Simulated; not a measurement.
# AgI: a single-point run

The task is a single-point run on AgI. The structure is shown as the input types it.

The COD entry's cell or inner coordinates are ideal or old and differ from later refinements, so a difference from it is no clean test against experiment.

Computed with an electronic-structure code (density functional or hybrid calculation with the settings of its input, plane waves (as first typed), unless a step's input says otherwise).

1 further run of the same task is left out (it didn't finish).

### 1 The starting structure

It takes space group F-43m (No. 216, cubic). The conventional cell has a = 6.577 Å, b = 6.577 Å, c = 6.577 Å, α = 90.00°, β = 90.00°, γ = 90.00°. Ag (site symmetry -43m) is surrounded by 4 I at 2.85 Å. I (site symmetry -43m) is surrounded by 4 Ag at 2.85 Å.

Coordinates:

```cif
data_structure
_symmetry_space_group_name_H-M 'F-43m'
_symmetry_Int_Tables_number 216
_cell_length_a 6.5773
_cell_length_b 6.5773
_cell_length_c 6.5773
_cell_angle_alpha 90.000
_cell_angle_beta 90.000
_cell_angle_gamma 90.000
_cell_volume 284.54
loop_
_atom_site_label
_atom_site_type_symbol
_atom_site_symmetry_multiplicity
_atom_site_Wyckoff_symbol
_atom_site_fract_x
_atom_site_fract_y
_atom_site_fract_z
_atom_site_occupancy
Ag1 Ag 4 a 0.00000 0.00000 0.00000 1
I1 I 4 d 0.25000 0.25000 0.75000 1
```

### 2 The calculation

Contents of input.yaml:

```yaml
crystal:
  lattice:
    - [0.0, 3.2886328091, 3.2886328091]
    - [3.2886328091, 0.0, 3.2886328091]
    - [3.2886328091, 3.2886328091, 0.0]
  atoms:
    - { symbol: Ag, position: [0.0, 0.0, 0.0] }
    - { symbol: I, position: [0.25, 0.25, 0.25] }
kpoints:
  mp_grid: { grid: [4, 4, 4] }
hamiltonian:
  xc: hse06
scf:
  occupations: { method: fixed }
  n_extra_bands: 4
  max_iter: 91
output:
  forces: true
  stress: true
  eigenvalues: true
basis:
  ecutrho_ratio: 1
```

The run is started by

```console
> dft run input.yaml --threads 4 --pin off --max-ram 3686MiB --backend cpu --events-out ev --progress --plain --runs-dir out
```

**Question.** How will this run end, and is anything wrong with its input?

This run ends as converged, with warnings (cutoff below recommended, stress exchange threshold loose, stress scf threshold loose). Its log warns: «basis.ecutrho_ratio = 1 (ecutrho = 420 eV) is below the records' recommended 1680 eV»

The suspect setting: basis.ecutrho_ratio is 1. The density cutoff must be at least four times the energy cutoff of the waves.

To check: delete basis.ecutrho_ratio (the default then holds).

Time and hardware: of two timed runs behind this (inputs of 2 atoms), the shorter took 11 s of wall time and the longer 15 s, on 4 threads (processor not recorded). Among them: HSE06 single point, 15 s. The program was a development build.
